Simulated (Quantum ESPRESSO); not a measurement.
# TiAu (P1) in Quantum ESPRESSO: settings compared

The runs below take TiAu through projected density of states, with PBEsol+D3, PBE+D3M(BJ).

Everything below comes from runs of Quantum ESPRESSO 7.5. Logs are shortened: lines on timing, memory, paths and dates and some standing lists are left out, and cuts for length are marked.

**1. Starting point**

The typed cell holds 2 atoms: a = 3.254 Å, b = 3.254 Å, c = 3.254 Å, α = 90.00°, β = 90.00°, γ = 90.00°.

**2. Projected density of states, PBEsol+D3**

File pw.in:

```
&CONTROL
  calculation = 'scf'
  prefix = 'pwscf'
  outdir = './tmp'
  pseudo_dir = './pseudo'
  tprnfor = .true.
  tstress = .true.
  disk_io = 'low'
/
&SYSTEM
  ibrav = 0
  nat = 2
  ntyp = 2
  ecutwfc = 36
  ecutrho = 216
  nbnd = 18
  input_dft = 'pbesol'
  occupations = 'smearing'
  smearing = 'fd'
  degauss = 0.01469973
  vdw_corr = 'grimme-d3'
  dftd3_version = 3
/
&ELECTRONS
  conv_thr = 4d-10
  electron_maxstep = 120
  mixing_beta = 0.5
/
ATOMIC_SPECIES
Ti    47.8670 Ti.LDA_PW-JTH.UPF
Au   196.9666 Au.LDA_PW-JTH.UPF
CELL_PARAMETERS angstrom
   3.2540000000    0.0000000000    0.0000000000
   0.0000000000    3.2540000000    0.0000000000
   0.0000000000    0.0000000000    3.2540000000
ATOMIC_POSITIONS angstrom
Ti     1.5324839255    1.6658017047    1.6186960523
Au     0.0945160745    3.2151982953    0.0083039477
K_POINTS automatic
8 8 8 0 0 0
```

File pp_density.in:

```
&INPUTPP
  prefix = 'pwscf'
  outdir = './tmp'
  filplot = 'density.dat'
  plot_num = 0
/
&PLOT
  nfile = 1
  filepp(1) = 'density.dat'
  iflag = 3
  output_format = 6
  fileout = 'density.cube'
/
```

File pp_potential.in:

```
&INPUTPP
  prefix = 'pwscf'
  outdir = './tmp'
  filplot = 'potential.dat'
  plot_num = 11
/
&PLOT
  nfile = 1
  filepp(1) = 'potential.dat'
  iflag = 3
  output_format = 6
  fileout = 'potential.cube'
/
```

File nscf.in:

```
&CONTROL
  calculation = 'nscf'
  prefix = 'pwscf'
  outdir = './tmp'
  pseudo_dir = './pseudo'
  disk_io = 'low'
/
&SYSTEM
  ibrav = 0
  nat = 2
  ntyp = 2
  ecutwfc = 36
  ecutrho = 216
  nbnd = 18
  input_dft = 'pbesol'
  occupations = 'tetrahedra_opt'
  vdw_corr = 'grimme-d3'
  dftd3_version = 3
/
&ELECTRONS
  conv_thr = 1d-08
  electron_maxstep = 120
  mixing_beta = 0.5
/
ATOMIC_SPECIES
Ti    47.8670 Ti.LDA_PW-JTH.UPF
Au   196.9666 Au.LDA_PW-JTH.UPF
CELL_PARAMETERS angstrom
   3.2540000000    0.0000000000    0.0000000000
   0.0000000000    3.2540000000    0.0000000000
   0.0000000000    0.0000000000    3.2540000000
ATOMIC_POSITIONS angstrom
Ti     1.5324839255    1.6658017047    1.6186960523
Au     0.0945160745    3.2151982953    0.0083039477
K_POINTS automatic
12 12 12 0 0 0
```

File projwfc.in:

```
&PROJWFC
  prefix = 'pwscf'
  outdir = './tmp'
  filpdos = 'p'
  Emin = 0
  Emax = 25
  DeltaE = 0.05
/
```

Potentials or basis: JTH 2.0 LDA.

The run is started by

```console
$ OMP_NUM_THREADS=1 pw.x -in pw.in > pw.out
$ OMP_NUM_THREADS=1 pp.x -in pp_density.in > pp_density.out
$ OMP_NUM_THREADS=1 pp.x -in pp_potential.in > pp_potential.out
$ OMP_NUM_THREADS=1 pw.x -in nscf.in > nscf.out
$ OMP_NUM_THREADS=1 projwfc.x -in projwfc.in > projwfc.out
```

pw.out:

```text
This program is part of the open-source Quantum ESPRESSO suite
     for quantum simulation of materials; please cite
         "P. Giannozzi et al., J. Phys.:Condens. Matter 21 395502 (2009);
         "P. Giannozzi et al., J. Phys.:Condens. Matter 29 465901 (2017);
         "P. Giannozzi et al., J. Chem. Phys. 152 154105 (2020);
     in publications or presentations arising from this work. More details at

     file Ti.LDA_PW-JTH.UPF: wavefunction(s)  4S 3P 0P 3D 0D renormalized
     file Au.LDA_PW-JTH.UPF: wavefunction(s)  6S 0S 6P 0P 5D 0D renormalized

     IMPORTANT: XC functional enforced from input :
     Exchange-correlation= PBESOL
                           (   1   4  10   8   0   0   0)
     Any further DFT definition will be discarded
     Please, verify this is what you really want

     G-vector sticks info
     --------------------
     sticks:   dense  smooth     PW     G-vecs:    dense   smooth      PW
     Sum         657     437    145                12533     6763    1309

     Using Slab Decomposition

     bravais-lattice index     =            0
     lattice parameter (alat)  =       6.1492  a.u.
     unit-cell volume          =     232.5141 (a.u.)^3
     number of atoms/cell      =            2
     number of atomic types    =            2
     number of electrons       =        23.00
     number of Kohn-Sham states=           18
     kinetic-energy cutoff     =      36.0000  Ry
     charge density cutoff     =     216.0000  Ry
     scf convergence threshold =      4.0E-10
     mixing beta               =       0.5000
     number of iterations used =            8  plain     mixing
     Exchange-correlation= PBESOL
                           (   1   4  10   8   0   0   0)

     celldm(1)=   6.149169  celldm(2)=   0.000000  celldm(3)=   0.000000
     celldm(4)=   0.000000  celldm(5)=   0.000000  celldm(6)=   0.000000

     crystal axes: (cart. coord. in units of alat)
               a(1) = (   1.000000   0.000000   0.000000 )
               a(2) = (   0.000000   1.000000   0.000000 )
               a(3) = (   0.000000   0.000000   1.000000 )

     reciprocal axes: (cart. coord. in units 2 pi/alat)
               b(1) = (  1.000000  0.000000  0.000000 )
               b(2) = (  0.000000  1.000000  0.000000 )
               b(3) = (  0.000000  0.000000  1.000000 )

     PseudoPot. # 1 for Ti read from file:
     Ti.LDA_PW-JTH.UPF
     Pseudo is Projector augmented-wave + core cor, Zval = 12.0
     Generated using ATOMPAW code
     Shape of augmentation charge: BESSEL
     Using radial grid of 1024 points,  6 beta functions with:
                l(1) =   0
                l(2) =   0
                l(3) =   1
                l(4) =   1
                l(5) =   2
                l(6) =   2
     Q(r) pseudized with 0 coefficients

     PseudoPot. # 2 for Au read from file:
     Au.LDA_PW-JTH.UPF
     Pseudo is Projector augmented-wave + core cor, Zval = 11.0
     Generated using ATOMPAW code
     Shape of augmentation charge: SINC**2
     Using radial grid of 1127 points,  6 beta functions with:
                l(1) =   0
                l(2) =   0
                l(3) =   1
                l(4) =   1
                l(5) =   2
                l(6) =   2
     Q(r) pseudized with 0 coefficients

     atomic species   valence    mass     pseudopotential
     Ti               12.00    47.86700     Ti( 1.00)
     Au               11.00   196.96660     Au( 1.00)

     No symmetry found

   Cartesian axes

     site n.     atom                  positions (alat units)
         1        Ti     tau(   1) = (   0.4709539   0.5119243   0.4974481  )
         2        Au     tau(   2) = (   0.0290461   0.9880757   0.0025519  )

     --------------------------------------------
     DFT-D3 Dispersion Correction (3-body terms):
     --------------------------------------------
       Reference C6 values for interpolation:

         atom   Coordination number   C6
         Ti         0.000          2723.84
         Ti         1.830           604.00
         Ti         3.868           643.18
         Au         0.000           684.71
         Au         0.985           634.31

       Values used:

         atom   Coordination number  R0_AB[au]  C6      C8
         Ti         9.832            3.557    643.18  76289.64
         Au         8.174            3.077    634.31  61970.00

         Molecular C6 ( Ry / a.u.^6 ) =      2540.12

     number of k points=   260  Fermi-Dirac smearing, width (Ry)=  0.0147

     Number of k-points >= 100: set verbosity='high' to print them.

     Dense  grid:    12533 G-vectors     FFT dimensions: (  30,  30,  30)

     Smooth grid:     6763 G-vectors     FFT dimensions: (  24,  24,  24)

     Check: negative core charge=   -0.000032

     Initial potential from superposition of free atoms

     starting charge      22.9969, renormalised to      23.0000
     Starting wfcs are   36 randomized atomic wfcs

     Self-consistent Calculation

     iteration #  1     ecut=    36.00 Ry     beta= 0.50
     Davidson diagonalization with overlap
     ethr =  1.00E-02,  avg # of iterations =  2.3

     total energy              =    -946.36429302 Ry
     estimated scf accuracy    <       0.26730814 Ry

     iteration #  2     ecut=    36.00 Ry     beta= 0.50
     Davidson diagonalization with overlap
     ethr =  1.16E-03,  avg # of iterations =  3.0

     total energy              =    -946.42963573 Ry
     estimated scf accuracy    <       0.02191705 Ry

     iteration #  3     ecut=    36.00 Ry     beta= 0.50
     Davidson diagonalization with overlap
     ethr =  9.53E-05,  avg # of iterations =  6.8

     total energy              =    -946.43124810 Ry
     estimated scf accuracy    <       0.01953985 Ry

     iteration #  4     ecut=    36.00 Ry     beta= 0.50
     Davidson diagonalization with overlap
     ethr =  8.50E-05,  avg # of iterations =  2.0

     total energy              =    -946.42670804 Ry
     estimated scf accuracy    <       0.00404461 Ry

     iteration #  5     ecut=    36.00 Ry     beta= 0.50
     Davidson diagonalization with overlap
     ethr =  1.76E-05,  avg # of iterations =  4.6

     total energy              =    -946.42548529 Ry
     estimated scf accuracy    <       0.00108658 Ry

     iteration #  6     ecut=    36.00 Ry     beta= 0.50
     Davidson diagonalization with overlap
     ethr =  4.72E-06,  avg # of iterations =  4.9

     total energy              =    -946.42556662 Ry
     estimated scf accuracy    <       0.00007491 Ry

     iteration #  7     ecut=    36.00 Ry     beta= 0.50
     Davidson diagonalization with overlap
     ethr =  3.26E-07,  avg # of iterations =  6.8

     total energy              =    -946.42570405 Ry
     estimated scf accuracy    <       0.00002743 Ry

     iteration #  8     ecut=    36.00 Ry     beta= 0.50
     Davidson diagonalization with overlap
     ethr =  1.19E-07,  avg # of iterations =  2.6

     total energy              =    -946.42570614 Ry
     estimated scf accuracy    <       0.00000167 Ry

     iteration #  9     ecut=    36.00 Ry     beta= 0.50
     Davidson diagonalization with overlap
     ethr =  7.28E-09,  avg # of iterations =  6.8

     total energy              =    -946.42570843 Ry
     estimated scf accuracy    <       0.00000010 Ry

     iteration # 10     ecut=    36.00 Ry     beta= 0.50
     Davidson diagonalization with overlap
     ethr =  4.20E-10,  avg # of iterations =  6.4

     total energy              =    -946.42570851 Ry
     estimated scf accuracy    <       0.00000003 Ry

     iteration # 11     ecut=    36.00 Ry     beta= 0.50
     Davidson diagonalization with overlap
     ethr =  1.21E-10,  avg # of iterations =  3.8

     total energy              =    -946.42570852 Ry
     estimated scf accuracy    <          6.0E-10 Ry

     iteration # 12     ecut=    36.00 Ry     beta= 0.50
     Davidson diagonalization with overlap
     c_bands:  2 eigenvalues not converged
     ethr =  2.59E-12,  avg # of iterations =  8.3

     End of self-consistent calculation

     Number of k-points >= 100: set verbosity='high' to print the bands.

     the Fermi energy is    15.0870 ev

!    total energy              =    -946.42570852 Ry
     total all-electron energy =      -946.425709 Ry
     estimated scf accuracy    <          2.5E-11 Ry
     smearing contrib. (-TS)   =      -0.02710525 Ry
     internal energy E=F+TS    =    -946.39860327 Ry

     The total energy is F=E-TS. E is the sum of the following terms:
     one-electron contribution =     -26.49560239 Ry
     hartree contribution      =      30.23878239 Ry
     xc contribution           =     -26.60451924 Ry
     ewald contribution        =    -156.34786062 Ry
     DFT-D3 Dispersion         =      -0.06506828 Ry
     one-center paw contrib.   =    -767.12433514 Ry

     convergence has been achieved in  12 iterations

     Forces acting on atoms (cartesian axes, Ry/au):

     atom    1 type  1   force =     0.01806180   -0.00838815    0.00184700
     atom    2 type  2   force =    -0.01806180    0.00838815   -0.00184700

     Total force =     0.028284     Total SCF correction =     0.000003

     Computing stress (Cartesian axis) and pressure

          total   stress  (Ry/bohr**3)                   (kbar)     P=      -42.88
  -0.00031346  -0.00006577   0.00001432          -46.11       -9.67        2.11
  -0.00006577  -0.00028486  -0.00000635           -9.67      -41.91       -0.93
   0.00001432  -0.00000635  -0.00027620            2.11       -0.93      -40.63

=------------------------------------------------------------------------------=
   JOB DONE.
=------------------------------------------------------------------------------=
```

Wall time 4.5 min (1 thread of Intel Xeon 6975P-C (Granite Rapids), shared host); peak memory 0.25 GiB.

What came out:

```
Free energy            : -12876.7778 eV
Pressure               : -4.3 GPa
Largest force          : 0.514 eV/Å
Band gap on the k mesh : none (metal or under the smearing width)
```

Forces in eV/Å, atoms in the order of the input:
```
Ti   0.464 -0.216  0.047
Au  -0.464  0.216 -0.047
```

Stress tensor (GPa, compression positive):
```
-4.61 -0.97  0.21
-0.97 -4.19 -0.09
 0.21 -0.09 -4.06
```

States per cell in windows of 1 eV (zero at the Fermi level; states under -8 eV left out):
```csv
from (eV),total,Au#2 d wfc5,Ti#1 d wfc5,Ti#1 d wfc6,Au#2 p wfc3,Au#2 d wfc6,Au#2 s wfc1
-8.0,0.27,0.01,0.01,0.01,0.08,0.00,0.07
-7.0,1.76,0.88,0.21,0.10,0.17,0.07,0.18
-6.0,4.99,3.86,0.42,0.19,0.10,0.20,0.04
-5.0,3.40,2.65,0.23,0.07,0.12,0.18,0.05
-4.0,0.90,0.46,0.11,0.05,0.12,0.07,0.04
-3.0,0.70,0.24,0.17,0.07,0.07,0.02,0.07
-2.0,0.86,0.10,0.43,0.07,0.15,0.03,0.03
-1.0,2.11,0.22,1.40,0.10,0.22,0.08,0.02
0.0,2.98,0.21,2.32,0.14,0.12,0.12,0.01
1.0,3.18,0.23,2.46,0.25,0.06,0.09,0.00
2.0,1.16,0.05,0.67,0.22,0.12,0.02,0.02
3.0,0.88,0.04,0.28,0.34,0.11,0.02,0.04
4.0,0.60,0.02,0.10,0.28,0.09,0.01,0.04
5.0,0.82,0.02,0.11,0.37,0.13,0.03,0.08
6.0,0.66,0.02,0.05,0.27,0.14,0.05,0.08
7.0,0.84,0.02,0.03,0.31,0.17,0.11,0.04
```

Caveat: the potentials were made for another functional, which shifts forces and pressure; the cutoff is low for these files, which shifts pressure and relaxed volume; projected charges are unreliable on these PAW files; pairwise dispersion overbinds metals, which lowers pressure and volume. The run has no spin-orbit coupling, so splittings on Au are missing.

**3. Projected density of states, PBE+D3M(BJ)**

File pw.in:

```
&CONTROL
  calculation = 'scf'
  prefix = 'pwscf'
  outdir = './tmp'
  pseudo_dir = './pseudo'
  tprnfor = .true.
  tstress = .true.
  disk_io = 'low'
/
&SYSTEM
  ibrav = 0
  nat = 2
  ntyp = 2
  ecutwfc = 45
  ecutrho = 360
  nbnd = 19
  input_dft = 'pbe'
  occupations = 'smearing'
  smearing = 'fd'
  degauss = 0.01469973
  vdw_corr = 'grimme-d3'
  dftd3_version = 6
  tot_charge = -0.5
/
&ELECTRONS
  conv_thr = 4d-10
  electron_maxstep = 120
  mixing_beta = 0.1
/
ATOMIC_SPECIES
Ti    47.8670 ti_lda_v1.4.uspp.F.UPF
Au   196.9666 au_lda_v1.uspp.F.UPF
CELL_PARAMETERS angstrom
   3.2540000000    0.0000000000    0.0000000000
   0.0000000000    3.2540000000    0.0000000000
   0.0000000000    0.0000000000    3.2540000000
ATOMIC_POSITIONS crystal
Ti     0.4709538800    0.5119243100    0.4974480800
Au     0.0290461200    0.9880756900    0.0025519200
K_POINTS automatic
8 8 8 0 0 0
```

File nscf.in:

```
&CONTROL
  calculation = 'nscf'
  prefix = 'pwscf'
  outdir = './tmp'
  pseudo_dir = './pseudo'
  disk_io = 'low'
/
&SYSTEM
  ibrav = 0
  nat = 2
  ntyp = 2
  ecutwfc = 45
  ecutrho = 360
  nbnd = 19
  input_dft = 'pbe'
  occupations = 'tetrahedra_opt'
  vdw_corr = 'grimme-d3'
  dftd3_version = 6
  tot_charge = -0.5
/
&ELECTRONS
  conv_thr = 1d-08
  electron_maxstep = 120
  mixing_beta = 0.1
/
ATOMIC_SPECIES
Ti    47.8670 ti_lda_v1.4.uspp.F.UPF
Au   196.9666 au_lda_v1.uspp.F.UPF
CELL_PARAMETERS angstrom
   3.2540000000    0.0000000000    0.0000000000
   0.0000000000    3.2540000000    0.0000000000
   0.0000000000    0.0000000000    3.2540000000
ATOMIC_POSITIONS crystal
Ti     0.4709538800    0.5119243100    0.4974480800
Au     0.0290461200    0.9880756900    0.0025519200
K_POINTS automatic
12 12 12 0 0 0
```

projwfc.in is that of step 2.

Potentials or basis: GBRV 1.5 LDA.

The run is started by

```console
$ OMP_NUM_THREADS=1 pw.x -in pw.in > pw.out
$ OMP_NUM_THREADS=1 pw.x -in nscf.in > nscf.out
$ OMP_NUM_THREADS=1 projwfc.x -in projwfc.in > projwfc.out
```

Run time: 3.9 min. Hardware: 1 thread of Intel Xeon 6975P-C (Granite Rapids), shared host; peak memory 0.35 GiB.

Results (log left out):

```
Free energy            : -3193.5248 eV
Pressure               : 28.5 GPa
Largest force          : 0.804 eV/Å
Band gap on the k mesh : none (metal or under the smearing width)
Loewdin charges        : Ti +1.19; Au -1.61 e
```

Forces on the atoms (eV/Å):
```
Ti   0.734 -0.320  0.070
Au  -0.734  0.320 -0.070
```

Stress tensor (GPa, compression positive):
```
27.85 -1.03  0.22
-1.03 28.67 -0.10
 0.22 -0.10 28.88
```

Levels at points of the mesh, in eV from the Fermi level:
| k point | band 8 | band 9 | band 10 | band 11 | band 12 | band 13 | band 14 | band 15 | band 16 | band 17 |
| --- | --- | --- | --- | --- | --- | --- | --- | --- | --- | --- |
| (0.00, 0.00, 0.00) | -4.85 | -4.75 | -4.75 | 0.01 | 0.21 | 1.91 | 1.92 | 2.01 | 6.31 | 6.35 |
| (0.00, 0.00, -0.50) | -5.23 | -4.56 | -4.23 | -2.89 | -0.73 | 0.28 | 0.35 | 1.55 | 2.58 | 11.65 |
| (0.00, -0.50, -0.50) | -5.52 | -3.81 | -2.51 | -0.77 | -0.76 | 0.57 | 1.78 | 1.79 | 2.19 | 4.88 |
| (-0.50, -0.50, -0.50) | -3.76 | -3.75 | -2.18 | -2.10 | -2.09 | 1.91 | 2.25 | 2.26 | 6.41 | 6.57 |
| (-0.50, 0.00, 0.00) | -5.18 | -4.58 | -4.25 | -2.88 | -0.78 | 0.23 | 0.24 | 1.53 | 2.67 | 11.99 |
| (0.00, -0.50, 0.00) | -5.22 | -4.56 | -4.23 | -2.89 | -0.74 | 0.26 | 0.34 | 1.55 | 2.60 | 11.61 |
| (-0.50, 0.00, 0.50) | -5.57 | -3.80 | -2.41 | -0.81 | -0.76 | 0.73 | 1.89 | 1.92 | 2.20 | 4.87 |
| (-0.50, 0.50, 0.00) | -5.57 | -3.80 | -2.40 | -0.82 | -0.76 | 0.76 | 1.91 | 1.94 | 2.20 | 4.87 |

States per cell in windows of 1 eV (zero at the Fermi level; states under -8 eV left out):
```
from (eV)  total  Au#2 d wfc1  Ti#1 d wfc4  Au#2 p wfc3  Au#2 s wfc2  Ti#1 s wfc3  Ti#1 p wfc2
     -8.0   0.37         0.05         0.01         0.11         0.13         0.05         0.00
     -7.0   2.82         2.05         0.16         0.19         0.28         0.11         0.01
     -6.0   5.10         4.55         0.26         0.14         0.09         0.03         0.01
     -5.0   2.42         2.01         0.10         0.19         0.09         0.02         0.01
     -4.0   0.79         0.39         0.07         0.17         0.12         0.02         0.00
     -3.0   0.58         0.18         0.11         0.13         0.14         0.01         0.00
     -2.0   1.00         0.10         0.38         0.40         0.06         0.04         0.01
     -1.0   2.20         0.17         1.43         0.44         0.07         0.03         0.01
      0.0   2.61         0.12         2.18         0.21         0.01         0.01         0.00
      1.0   3.16         0.16         2.83         0.10         0.00         0.01         0.00
      2.0   1.31         0.04         1.03         0.14         0.04         0.03         0.00
      3.0   0.91         0.02         0.49         0.24         0.09         0.03         0.00
      4.0   0.64         0.01         0.21         0.23         0.13         0.03         0.00
      5.0   0.85         0.01         0.22         0.24         0.27         0.06         0.00
      6.0   0.67         0.01         0.11         0.28         0.17         0.06         0.00
      7.0   0.88         0.01         0.10         0.37         0.07         0.21         0.00
```

Caveat: the cell carries a net charge on a neutralising background, which shifts energy and pressure; the potentials were made for another functional, which shifts forces and pressure; the pressure on the cell as given is tens of GPa; pairwise dispersion overbinds metals, which lowers pressure and volume.

**4. For comparison**

An earlier run on the cell as given: functional PBE; potentials or basis SSSP 1.3 efficiency PBE; cutoff 816 eV; density cutoff 5987 eV; k mesh 8 × 8 × 8; occupations fermi-dirac, width 0.05 eV; no spin polarisation.

* Pressure: 2.5 GPa
* Largest force: 0.591 eV/Å
* Band gap on the k mesh: none (metal or under the smearing width)
